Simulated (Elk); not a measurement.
Crystal: KCl.

```
K Cl
1.0
     3.83920    0.00000    0.00000
     0.00000    3.83920    0.00000
     0.00000    0.00000    3.83920
K Cl
1 1
Direct
  0.00000 0.00000 0.00000
  0.50000 0.50000 0.50000
```

Measurements of this composition are mostly on another form, of space group No. 225.

Base run:

- Program: Elk 11.2.3 (patched build)
- Functional: PBEsol
- Potentials or basis: APW+lo
- rgkmax: 8
- k mesh: 7 × 7 × 7
- Occupations: fermi-dirac, width 0.05 eV
- Spin: no spin polarisation

Its results: band gap on the k mesh 4.66 eV, indirect (least direct gap 4.85 eV).

Question: The run is repeated on the same cell with these changes: functional from PBEsol to TB-mBJ. What comes out?

Answer: Band gap on the k mesh 7.71 eV, indirect (least direct gap 7.85 eV).

Caveats: this is a model potential without an energy functional, so only levels have meaning (some runs).

Wall times with 2 atoms in the input: PBEsol band structure, 6.7 s; TB-mBJ band structure, 18 s. They ran on 4 threads of AMD EPYC 7R43 (Zen 3). Launch command: `OMP_NUM_THREADS=4 elk`. This isn't a like-for-like benchmark. The hosts were shared with other jobs.
